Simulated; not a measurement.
AlNi: one atom moved along a line

Method: DFT PBEsol, scalar-relativistic, plane waves, PAW. Cutoff 420 eV, Γ-centred 16×16×16 k-points, Gaussian smearing of 0.15 eV. No spin polarisation. A magnetic state may lie lower. Energies are free energies at this smearing, counted from the undisturbed cell; pressure is positive in compression.

The undisturbed cell (relaxed at this level; it needn't be the usual structure):

```yaml
crystal:
  lattice:
    - [4.04266, 0.00000, -2.86941]
    - [-4.04266, 0.00000, -2.86941]
    - [0.00000, 4.04270, 2.86941]
  atoms:
    - { symbol: Al, position: [0.00000, 0.50000, 0.50000] }
    - { symbol: Al, position: [0.50000, 0.50000, 0.00000] }
    - { symbol: Al, position: [0.00000, 0.00000, 0.00000] }
    - { symbol: Al, position: [0.50000, 0.00000, 0.50000] }
    - { symbol: Ni, position: [0.00000, 0.00000, 0.50000] }
    - { symbol: Ni, position: [0.50000, 0.00000, 0.00000] }
    - { symbol: Ni, position: [0.00000, 0.50000, 0.00000] }
    - { symbol: Ni, position: [0.50000, 0.50000, 0.50000] }
```

Atom 5 (Ni) is moved by x along the Cartesian unit vector (0.000, 0.000, 1.000); the cell and all other atoms stay fixed. The cell is metallic on the mesh throughout.

Task: Over the sampled range (-0.3000 to 0.2250), is the undisturbed cell the lowest point?

Result: Yes, every other sampled point lies higher.

The scan:

| x (Å) | ΔE (meV/cell) |
| --- | --- |
| -0.3000 | 343.6 |
| -0.1500 | 83.4 |
| 0.0000 | 0.0 |
| 0.2250 | 190.1 |

Cost: 4 runs of about 7.8 core-minutes in all, on Intel Xeon 6975P-C (Granite Rapids) (shared hosts).